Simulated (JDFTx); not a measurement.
# SnP (Fm-3m) in JDFTx: equation of state

How stiff is SnP in PBE, and what volume does it want? The cell is scaled to several volumes.

All numbers are computed with JDFTx 1.7.0 (patched build); they aren't measurements. Logs are shortened: lines on timing, memory, paths and dates and some standing lists are left out, and cuts for length are marked. The log counts tension as positive stress, the text compression.

**1. Starting point**

Symmetry: Fm-3m, No. 225, cubic system. The conventional cell has a = 5.559 Å, b = 5.559 Å, c = 5.559 Å, α = 90.00°, β = 90.00°, γ = 90.00°. Around Sn (site symmetry m-3m) lie 6 P at 2.78 Å. P (site symmetry m-3m) has 6 Sn at 2.78 Å as nearest neighbours.

The cell comes from a database or a generator and needn't be the stable form of this composition.

**2. Equation of state, PBE, 20.18 Å³/atom (volume scaled by 0.94)**

SnP.in reads:

```
lattice \
    0.0000000000     5.1449669812     5.1449669812 \
    5.1449669812     0.0000000000     5.1449669812 \
    5.1449669812     5.1449669812     0.0000000000
coords-type Lattice
ion Sn     0.5000000000     0.5000000000     0.5000000000 1
ion P      0.0000000000     0.0000000000     0.0000000000 1

ion-species pseudo/Sn.upf
ion-species pseudo/P.upf
elec-cutoff 36
elec-ex-corr gga-PBE
kpoint-folding 8 8 8
elec-smearing Fermi 0.0018374661
elec-n-bands 15
electronic-SCF nIterations 100 energyDiffThreshold 1e-08
electronic-minimize nIterations 30 energyDiffThreshold 1e-7
forces-output-coords Cartesian

dump-name run.$VAR
dump End Ecomponents EigStats BandEigs Kpoints Forces Stress
```

Potentials or basis: PseudoDojo-SR-PBE-0.5-standard.

The run is started by

```console
$ jdftx -c 1 -i SnP.in -o SnP.out
```

Output:

```text
*************** JDFTx 1.7.0 (patched build) ***************

[... 9 lines left out ...]
---------- Initializing the Grid ----------
R =
[            0      5.14497      5.14497  ]
[      5.14497            0      5.14497  ]
[      5.14497      5.14497            0  ]
unit cell volume = 272.382
G =
[  -0.610615   0.610615   0.610615  ]
[   0.610615  -0.610615   0.610615  ]
[   0.610615   0.610615  -0.610615  ]
Minimum fftbox size, Smin = [  40  40  40  ]
Chosen fftbox size, S = [  40  40  40  ]

---------- Exchange Correlation functional ----------
Initalized PBE GGA exchange.
Initalized PBE GGA correlation.

---------- Setting up pseudopotentials ----------
Width of ionic core gaussian charges (only for fluid interactions / plotting) set to 0

Reading pseudopotential file 'pseudo/Sn.upf':
  'Sn' pseudopotential, 'PBE' functional
  Generated using ONCVPSP code by D. R. Hamann
  14 valence electrons, 3 orbitals, 6 projectors, 1001 radial grid points, with lMax = 2
    4D    l: 2   occupation: 10.0   eigenvalue: -0.949566
    5S    l: 0   occupation:  2.0   eigenvalue: -0.387678
    5P    l: 1   occupation:  2.0   eigenvalue: -0.135764
  Core radius for overlap checks: 2.33 bohrs.

Reading pseudopotential file 'pseudo/P.upf':
  'P' pseudopotential, 'PBE' functional
  Generated using ONCVPSP code by D. R. Hamann
  5 valence electrons, 2 orbitals, 6 projectors, 1001 radial grid points, with lMax = 2
    3S    l: 0   occupation:  2.0   eigenvalue: -0.513364
    3P    l: 1   occupation:  3.0   eigenvalue: -0.202372
  Core radius for overlap checks: 1.66 bohrs.

Initialized 2 species with 2 total atoms.

Folded 1 k-points by 8x8x8 to 512 k-points.

---------- Setting up k-points, bands, fillings ----------
Reduced to 29 k-points under symmetry.
Computing the number of bands and number of electrons
Calculating initial fillings.
nElectrons:  19.000000   nBands: 15   nStates: 29

----- Setting up reduced wavefunction bases (one per k-point) -----
average nbasis = 2809.904 , ideal nbasis = 2810.124

---------- Setting up ewald sum ----------
Optimum gaussian width for ewald sums = 2.336755 bohr.
Real space sum over 1331 unit cells with max indices [  5  5  5  ]
Reciprocal space sum over 2197 terms with max indices [  6  6  6  ]

---------- Allocating electronic variables ----------
Initializing wave functions:  linear combination of atomic orbitals
Note: number of bands (15) exceeds available atomic orbitals (13)
Sn pseudo-atom occupations:   s ( 2 )  p ( 2 )  d ( 10 )
P pseudo-atom occupations:   s ( 2 )  p ( 3 )
	FillingsUpdate:  mu: +0.446915709  nElectrons: 19.000000
LCAOMinimize: Iter:   0  F: -74.2604932039905066  |grad|_K:  2.722e-03  alpha:  1.000e+00
	FillingsUpdate:  mu: +0.446156958  nElectrons: 19.000000
LCAOMinimize: Iter:   1  F: -74.2725275000199190  |grad|_K:  4.121e-05  alpha:  4.593e-01  linmin: -2.261e-01  cgtest:  9.053e-01
LCAOMinimize: Encountered beta<0, resetting CG.
	FillingsUpdate:  mu: +0.446125393  nElectrons: 19.000000
LCAOMinimize: Iter:   2  F: -74.2725301732981222  |grad|_K:  6.806e-06  alpha:  4.823e-01  linmin: -2.833e-03  cgtest:  7.247e-03
	FillingsUpdate:  mu: +0.446126101  nElectrons: 19.000000
LCAOMinimize: Iter:   3  F: -74.2725303173115492  |grad|_K:  1.821e-07  alpha:  9.518e-01  linmin: -3.588e-03  cgtest: -3.530e-02
	FillingsUpdate:  mu: +0.446126313  nElectrons: 19.000000
LCAOMinimize: Iter:   4  F: -74.2725303174027118  |grad|_K:  5.233e-08  alpha:  8.321e-01  linmin: -2.215e-03  cgtest:  3.392e-02
LCAOMinimize: Converged (|Delta F|<1.000000e-06 for 2 iters).

-------- Electronic minimization -----------
Will mix electronic density at each iteration.
	FillingsUpdate:  mu: +0.446126313  nElectrons: 19.000000
	FillingsUpdate:  mu: +0.423412712  nElectrons: 19.000000
SCF: Cycle:  0   F: -74.326887050156088   dF: -5.436e-02   |Residual|: 3.334e-02   |deigs|: 1.470e-01
	FillingsUpdate:  mu: +0.422293351  nElectrons: 19.000000
SCF: Cycle:  1   F: -74.328316092630899   dF: -1.429e-03   |Residual|: 1.694e-02   |deigs|: 6.063e-03
	FillingsUpdate:  mu: +0.421916447  nElectrons: 19.000000
SCF: Cycle:  2   F: -74.328443969513003   dF: -1.279e-04   |Residual|: 4.206e-03   |deigs|: 1.892e-03
	FillingsUpdate:  mu: +0.421968936  nElectrons: 19.000000
SCF: Cycle:  3   F: -74.328456800697154   dF: -1.283e-05   |Residual|: 8.799e-04   |deigs|: 7.031e-04
	FillingsUpdate:  mu: +0.422009331  nElectrons: 19.000000
SCF: Cycle:  4   F: -74.328458131481256   dF: -1.331e-06   |Residual|: 2.449e-04   |deigs|: 2.402e-04
	FillingsUpdate:  mu: +0.422042472  nElectrons: 19.000000
SCF: Cycle:  5   F: -74.328458765768616   dF: -6.343e-07   |Residual|: 8.467e-05   |deigs|: 6.435e-04
	FillingsUpdate:  mu: +0.422045779  nElectrons: 19.000000
SCF: Cycle:  6   F: -74.328458847060674   dF: -8.129e-08   |Residual|: 3.853e-05   |deigs|: 3.461e-04
	FillingsUpdate:  mu: +0.422045695  nElectrons: 19.000000
SCF: Cycle:  7   F: -74.328458887965695   dF: -4.091e-08   |Residual|: 1.063e-05   |deigs|: 4.564e-04
	FillingsUpdate:  mu: +0.422046336  nElectrons: 19.000000
SCF: Cycle:  8   F: -74.328458896085692   dF: -8.120e-09   |Residual|: 3.427e-06   |deigs|: 3.603e-04
	FillingsUpdate:  mu: +0.422046335  nElectrons: 19.000000
SCF: Cycle:  9   F: -74.328458899531569   dF: -3.446e-09   |Residual|: 1.336e-06   |deigs|: 7.983e-04
SCF: Converged (|Delta E|<1.000000e-08 for 2 iters).

Setting wave functions to eigenvectors of Hamiltonian

# Stress tensor in Cartesian coordinates [Eh/a0^3]:
[ -0.000245213            0            0  ]
[            0 -0.000245213            0  ]
[            0            0 -0.000245213  ]

# Ionic positions in lattice coordinates:
ion Sn   0.500000000000000   0.500000000000000   0.500000000000000 1
ion P   0.000000000000000   0.000000000000000   0.000000000000000 1

# Forces in Cartesian coordinates:
force Sn  -0.000000000000000   0.000000000000000   0.000000000000000 1
force P  -0.000000000000000   0.000000000000000   0.000000000000000 1

# Energy components:
   Eewald =      -56.6484258556834988
       EH =       18.0011528544917816
     Eloc =      -51.2075595807166906
      Enl =      -21.3901753288906846
      Exc =      -24.1531614336731231
 Exc_core =       11.4016808227178856
       KE =       49.6683166499015272
-------------------------------------
     Etot =      -74.3281718718528168
       TS =        0.0002870276787462
-------------------------------------
        F =      -74.3284588995315687

IonicMinimize: Iter:   0  F: -74.328458899531569  |grad|_K:  2.664e-40
IonicMinimize: Converged (|grad|_K<1.000000e-04).

#--- Lowdin population analysis ---
# oxidation-state Sn +0.377
# oxidation-state P -0.305

Dumping 'run.eigStats' ...
	eMin: -0.377412 at state 20 ( [ +0.000000 +0.500000 +0.500000 ] spin 0 )
	HOMO: +0.421493 at state 7 ( [ +0.000000 +0.125000 +0.375000 ] spin 0 )
	mu  : +0.422046
	LUMO: +0.422374 at state 8 ( [ +0.000000 +0.125000 +0.500000 ] spin 0 )
	eMax: +0.862664 at state 18 ( [ +0.000000 +0.375000 +0.500000 ] spin 0 )
	HOMO-LUMO gap: +0.000882
	Optical gap  : +0.063568 at state 16 ( [ +0.000000 +0.250000 -0.250000 ] spin 0 )
Done!
```

Run time: 43 s. Hardware: 1 thread of AMD EPYC 7R43 (Zen 3), shared host; peak memory 0.1 GiB.

What came out:

```yaml
Free_energy: -2022.5804 eV
Pressure: 7.2 GPa
Band_gap_on_the_k_mesh: none (metal or under the smearing width)
Loewdin_charges: Sn +0.38; P -0.30 e
```

**3. Equation of state, PBE, 20.61 Å³/atom (volume scaled by 0.96)**

Edit SnP.in of step 2 so:

```diff
@@ -1,5 +1,5 @@
 lattice \
-    0.0000000000     5.1449669812     5.1449669812 \
-    5.1449669812     0.0000000000     5.1449669812 \
-    5.1449669812     5.1449669812     0.0000000000
+    0.0000000000     5.1812003367     5.1812003367 \
+    5.1812003367     0.0000000000     5.1812003367 \
+    5.1812003367     5.1812003367     0.0000000000
 coords-type Lattice
```

Potentials or basis: PseudoDojo-SR-PBE-0.5-standard.

The run is started by

```console
$ jdftx -c 1 -i SnP.in -o SnP.out
```

It took 46 s on 1 thread of AMD EPYC 7R43 (Zen 3), shared host; peak memory 0.09 GiB.

The run converged. Its results:

```
Free energy            : -2022.6133 eV
Pressure               : 5.1 GPa
Band gap on the k mesh : none (metal or under the smearing width)
Loewdin charges        : Sn +0.38; P -0.31 e
```

**4. Equation of state, PBE, 21.04 Å³/atom (volume scaled by 0.98)**

Edit SnP.in of step 3 so:

```diff
@@ -1,5 +1,5 @@
 lattice \
-    0.0000000000     5.1812003367     5.1812003367 \
-    5.1812003367     0.0000000000     5.1812003367 \
-    5.1812003367     5.1812003367     0.0000000000
+    0.0000000000     5.2169338821     5.2169338821 \
+    5.2169338821     0.0000000000     5.2169338821 \
+    5.2169338821     5.2169338821     0.0000000000
 coords-type Lattice
```

The run is started by

```console
$ jdftx -c 1 -i SnP.in -o SnP.out
```

It took 47 s on 1 thread of AMD EPYC 7R43 (Zen 3), shared host; peak memory 0.09 GiB.

The run converged. Its results:

```yaml
Free_energy: -2022.6353 eV
Pressure: 3.2 GPa
Band_gap_on_the_k_mesh: none (metal or under the smearing width)
Loewdin_charges: Sn +0.38; P -0.31 e
```

**5. Equation of state, PBE, 21.47 Å³/atom**

Edit SnP.in of step 4 so:

```diff
@@ -1,5 +1,5 @@
 lattice \
-    0.0000000000     5.2169338821     5.2169338821 \
-    5.2169338821     0.0000000000     5.2169338821 \
-    5.2169338821     5.2169338821     0.0000000000
+    0.0000000000     5.2521845046     5.2521845046 \
+    5.2521845046     0.0000000000     5.2521845046 \
+    5.2521845046     5.2521845046     0.0000000000
 coords-type Lattice
```

The run is started by

```console
$ jdftx -c 1 -i SnP.in -o SnP.out
```

It took 64 s on 1 thread of AMD EPYC 7R43 (Zen 3), shared host; peak memory 0.09 GiB.

The run converged. Its results:

```yaml
Free_energy: -2022.6478 eV
Pressure: 1.5 GPa
Band_gap_on_the_k_mesh: none (metal or under the smearing width)
Loewdin_charges: Sn +0.38; P -0.31 e
```

**6. Equation of state, PBE, 21.90 Å³/atom (volume scaled by 1.02)**

Edit SnP.in of step 5 so:

```diff
@@ -1,5 +1,5 @@
 lattice \
-    0.0000000000     5.2521845046     5.2521845046 \
-    5.2521845046     0.0000000000     5.2521845046 \
-    5.2521845046     5.2521845046     0.0000000000
+    0.0000000000     5.2869681971     5.2869681971 \
+    5.2869681971     0.0000000000     5.2869681971 \
+    5.2869681971     5.2869681971     0.0000000000
 coords-type Lattice
```

Potentials or basis: PseudoDojo-SR-PBE-0.5-standard.

The run is started by

```console
$ jdftx -c 1 -i SnP.in -o SnP.out
```

It took 63 s on 1 thread of AMD EPYC 7R43 (Zen 3), shared host; peak memory 0.11 GiB.

Results (log left out):

```
Free energy            : -2022.6519 eV
Pressure               : 0.0 GPa
Band gap on the k mesh : none (metal or under the smearing width)
Loewdin charges        : Sn +0.38; P -0.31 e
```

**7. Equation of state, PBE, 22.33 Å³/atom (volume scaled by 1.04)**

Edit SnP.in of step 6 so:

```diff
@@ -1,5 +1,5 @@
 lattice \
-    0.0000000000     5.2869681971     5.2869681971 \
-    5.2869681971     0.0000000000     5.2869681971 \
-    5.2869681971     5.2869681971     0.0000000000
+    0.0000000000     5.3213001214     5.3213001214 \
+    5.3213001214     0.0000000000     5.3213001214 \
+    5.3213001214     5.3213001214     0.0000000000
 coords-type Lattice
```

The run is started by

```console
$ jdftx -c 1 -i SnP.in -o SnP.out
```

Wall time 63 s (1 thread of AMD EPYC 7R43 (Zen 3), shared host); peak memory 0.12 GiB.

It converged, with:

```yaml
Free_energy: -2022.6486 eV
Pressure: -1.2 GPa
Band_gap_on_the_k_mesh: none (metal or under the smearing width)
Loewdin_charges: Sn +0.38; P -0.32 e
```

**8. Equation of state, PBE, 22.76 Å³/atom (volume scaled by 1.06)**

Edit SnP.in of step 7 so:

```diff
@@ -1,5 +1,5 @@
 lattice \
-    0.0000000000     5.3213001214     5.3213001214 \
-    5.3213001214     0.0000000000     5.3213001214 \
-    5.3213001214     5.3213001214     0.0000000000
+    0.0000000000     5.3551946666     5.3551946666 \
+    5.3551946666     0.0000000000     5.3551946666 \
+    5.3551946666     5.3551946666     0.0000000000
 coords-type Lattice
```

The run is started by

```console
$ jdftx -c 1 -i SnP.in -o SnP.out
```

Run time: 63 s. Hardware: 1 thread of AMD EPYC 7R43 (Zen 3), shared host; peak memory 0.12 GiB.

The run converged. Its results:

* Free energy: -2022.6388 eV
* Pressure: -2.4 GPa
* Band gap on the k mesh: none (metal or under the smearing width)
* Loewdin charges: Sn +0.38; P -0.32 e

**9. Equation of state, PBE**

Potentials or basis: PseudoDojo-SR-PBE-0.5-standard.

This step only gathers the single runs of the series.

Results:

```yaml
Equilibrium_volume: 21.91 Å³/atom
Bulk_modulus: 70 GPa
Pressure_derivative_of_the_bulk_modulus: 5.6
```

Energy against volume, from the lowest point:
```tsv
volume (Å³/atom)	energy (meV/atom)
20.181	35.73
20.611	19.29
21.040	8.28
21.470	2.04
21.899	0.00
22.328	1.62
22.758	6.52
```
